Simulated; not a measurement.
TiPd:

```xyz
2
Lattice="3.1800 0.0000 0.0000 0.0000 3.1800 0.0000 0.0000 0.0000 3.1800" Properties=species:S:1:pos:R:3 pbc="T T T"
Pd    0.0000    0.0000    0.0000
Ti    1.5900    1.5900    1.5900
```

Base run:

- Program: an electronic-structure code
- Functional: BLYP
- Potentials or basis: built-in PAW
- Cutoff: 420 eV (not typed: the program's choice for these potentials)
- k mesh: 8 × 8 × 8
- Occupations: fermi-dirac, width 0.05 eV
- Spin: no spin polarisation

Its results: band gap on the k mesh none (metal or under the smearing width); pressure 5.7 GPa.

Problem. After a change of settings the same cell gave: band gap on the k mesh none (metal or under the smearing width); pressure 2.2 GPa. Which change was it?
A. functional from BLYP to r2SCAN; cutoff from 420 eV (not typed: the program's choice for these potentials) to 500 eV (not typed: the program's choice for these potentials)
B. functional from BLYP to PBEsol
C. functional from BLYP to RPBE
D. functional from BLYP to revPBE

Solution. D.

Caveats: the PAW data sets come from PBE, with cores solved anew for the run's functional, which leaves a small shift of forces and pressure.

Runs at the PBE level aren't shown here.

Wall times with 2 atoms in the input: RPBE band structure, 0.59 s; PBEsol band structure, 0.61 s; revPBE band structure, 0.61 s; BLYP band structure, 0.63 s; r2SCAN band structure, 1.2 s. They ran on 2 threads of AMD EPYC 9R45 (Zen 5). Each time covers all that its run computed. The hosts were shared, and the program was a development build.
